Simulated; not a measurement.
## Run, KLi₆BiO₆

Input file of the program:

```yaml
crystal:
  lattice:
    - [4.193532, 2.421137, 2.42297]
    - [-4.193532, 2.421137, 2.42297]
    - [0.0, -4.842274, 2.42297]
  atoms:
    - { symbol: Bi, position: [0.0, 0.0, 0.0] }
    - { symbol: K, position: [0.5, 0.5, 0.5] }
    - { symbol: O, position: [0.2781, 0.9103, 0.2781] }
    - { symbol: O, position: [0.2781, 0.2781, 0.9103] }
    - { symbol: O, position: [0.9103, 0.2781, 0.2781] }
    - { symbol: O, position: [0.7219, 0.0897, 0.7219] }
    - { symbol: O, position: [0.0897, 0.7219, 0.7219] }
    - { symbol: O, position: [0.7219, 0.7219, 0.0897] }
    - { symbol: Li, position: [0.6549, 0.3451, 0.0] }
    - { symbol: Li, position: [1.0, 0.6549, 0.3451] }
    - { symbol: Li, position: [0.3451, 0.0, 0.6549] }
    - { symbol: Li, position: [0.3451, 0.6549, 0.0] }
    - { symbol: Li, position: [0.0, 0.3451, 0.6549] }
    - { symbol: Li, position: [0.6549, 0.0, 0.3451] }
  symmetry: { tolerance: 0.0003 }
kpoints:
  mp_grid: { grid: [5, 5, 5], shift: [0, 0, 0] }
  band_path:
    path:
      - [0.0, 0.0, 0.0]
      - [0.5, 0.0, 0.0]
      - [0.5, -0.5, 0.5]
      - [0.3335858, -0.6664142, 0.3335858]
      - [0.3335858, 0.3335858, 0.3335858]
      - [0.0, 0.0, 0.0]
      - [0.5, -0.5, 0.0]
    npoints: 10
magnetization:
  spin_polarized: false
scf:
  occupations: { method: fermi_dirac }
  lower_state_search: "off"
  max_iter: 200
hamiltonian:
  pseudopotentials: { kind: paw }
  xc: pbe
basis:
  ecutwfc: 420
  fft_grid_basis: typed
output:
  forces: true
  stress: true
  eigenvalues: true
  bader: true
  populations: true
  elf: true
  write_potential: true
  volumetric_format: npy
  dos:
    e_range: [-12, 8]
    de: 0.05
    projected: { site_lists: { Bi: [Bi], K: [K], Li: [Li], O: [O] } }
checkpoint:
  read: saved_state
```

The run starts from an earlier solution of this cell. 

Parts of the output:

```
SCF iter   1: F=—  Δρ=6.01e-4  dr2=1.10e-4
SCF iter   2: F=—  Δρ=3.06e-4  dr2=3.14e-5
SCF iter   3: F=—  Δρ=2.94e-5  dr2=1.44e-6
SCF iter   4: F=-18575.8111 eV  Δρ=1.11e-5  dr2=9.29e-8
SCF iter   5: F=-18575.8111 eV  Δρ=1.52e-6  dr2=4.70e-9
SCF iter   6: F=-18575.8111 eV  Δρ=4.86e-7  dr2=3.55e-10
Free energy (F): -18575.8111 eV
Harris-Foulkes:  -18575.8111 eV  (|F-HF|=2.07e-10)
Internal energy: -18575.8110 eV  (E = F + TS)
E sigma→0 (E₀):  -18575.8111 eV
Entropy (-TS):    0.0000 eV (-0.001 meV/atom)
Fermi energy:    6.5227 eV
--- Per-component energies (eV) ---
  E_band       = -700.6780
  E_kinetic    = 1754.2640
  E_local      = -4913.4080  (includes V_loc(G=0)·N_el)
  E_nonlocal   = 674.8817
  E_hartree    = 1682.6741
  E_xc         = -798.1566
  E_vxc        = -963.9591  (∫ρ·V_xc dr)
  E_paw        = -12529.2521  (= ΣΔE_a)
  E_vpaw       = -617.8193  (= ΣTr[D̂ρ^β])
  E_aug_tail   = 0.0141  (compensation charges beyond the density's cutoff)
  E_ewald      = -4446.8283
  E_smearing   =  0.0000  (= −TS)
--- Forces (eV/Å), atoms counted from 1 ---
  atom   1  Bi     0.0000     0.0000     0.0000
  atom   2  K      0.0000     0.0000     0.0000
  atom   3  O      0.4371    -0.2523     0.3220
  atom   4  O      0.0000     0.5047     0.3220
  atom   5  O     -0.4371    -0.2523     0.3220
  atom   6  O     -0.4371     0.2523    -0.3220
  atom   7  O      0.4371     0.2523    -0.3220
  atom   8  O      0.0000    -0.5047    -0.3220
  atom   9  Li     0.0340     0.0000     0.0000
  atom  10  Li    -0.0170     0.0295     0.0000
  atom  11  Li    -0.0170    -0.0295     0.0000
  atom  12  Li    -0.0340     0.0000     0.0000
  atom  13  Li     0.0170    -0.0295     0.0000
  atom  14  Li     0.0170     0.0295     0.0000
--- Stress (GPa, compression-positive) ---
        5.0724       0.0000       0.0000
        0.0000       5.0724       0.0000
        0.0000       0.0000       4.5596
  P = ⅓ Tr σ = 4.9015 GPa (49.015 kbar)
--- Löwdin populations: 14 sites ---
  site symbol       q [e]
     0     Bi     13.1042
     1      K      8.1618
     2      O      7.0794
     3      O      7.0794
     4      O      7.0794
     5      O      7.0794
     6      O      7.0794
     7      O      7.0794
     8     Li      2.2618
     9     Li      2.2618
    10     Li      2.2618
    11     Li      2.2618
    12     Li      2.2618
    13     Li      2.2618
  spilling = 0.0088 (of n_electrons = 78.0000)
--- Bader charges: 14 sites ---
  site symbol  charge [e]  shift [e]
     0     Bi      2.4411     0.0047
     1      K      0.7902     0.0000
     2      O     -1.4072     0.0018
     3      O     -1.4072     0.0018
     4      O     -1.4072     0.0018
     5      O     -1.4073     0.0018
     6      O     -1.4073     0.0018
     7      O     -1.4073     0.0018
     8     Li      0.8687     0.0010
     9     Li      0.8687     0.0010
    10     Li      0.8687     0.0010
    11     Li      0.8687     0.0010
    12     Li      0.8687     0.0010
    13     Li      0.8687     0.0010
```

Origin: a database entry at a rescaled volume.

Run time: the run behind this (14 atoms in its input) took 95 s of wall time on one thread (processor not recorded). The program was a development build.
